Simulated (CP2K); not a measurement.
Crystal: SnS.

```
CELL_PARAMETERS angstrom
11.20000 0.00000 0.00000
0.00000 3.98700 0.00000
0.00000 0.00000 4.33400
ATOMIC_POSITIONS crystal
Sn 0.88060 0.75000 0.88020
Sn 0.61940 0.25000 0.38020
Sn 0.38060 0.75000 0.61980
Sn 0.11940 0.25000 0.11980
S 0.14920 0.75000 0.52070
S 0.35080 0.25000 0.02070
S 0.64920 0.75000 0.97930
S 0.85080 0.25000 0.47930
```

Base run:

| Quantity | Value |
| --- | --- |
| Program | CP2K 2026.2 |
| Functional | LDA |
| Potentials or basis | POTENTIAL_UZH Sn GTH-PBE-q4, S GTH-PBE-q6; DZVP-MOLOPT-PBE-GTH basis |
| Density cutoff | 9184 eV |
| k mesh | 2 × 5 × 5 |
| Occupations | fermi-dirac, width 0.05 eV |
| Spin | no spin polarisation |

Its results: band gap on the k mesh 0.89 eV, indirect (least direct gap 1.23 eV); pressure 2.0 GPa; largest force 0.397 eV/Å.

Task: The run is repeated on the same cell with these changes: functional from LDA to MS2. What comes out?

Result: Band gap on the k mesh 1.35 eV, indirect (least direct gap 1.70 eV); pressure 4.0 GPa; largest force 0.259 eV/Å.

MS2 gives the wider gap, since meta-GGAs in the generalised Kohn-Sham scheme recover part of the derivative discontinuity.

Caveats: the potentials were made for another functional, which shifts forces and pressure; spin-orbit coupling is left out, which moves the levels of the heavy elements; the mesh misses the band edges, which the band path finds closer together; the basis of atomic orbitals isn't converged, which shifts pressures, moduli and gaps.

Wall-clock times with 8 atoms in the input: LDA band structure, 27 s; MS2 band structure, 73 s. They ran on one thread of Arm Neoverse V1. Launch command: `OMP_NUM_THREADS=1 cp2k.psmp -i sns_bands.inp -o sns_bands.out`. The times give a sense of scale, and aren't a controlled comparison. The hosts were shared with other jobs.
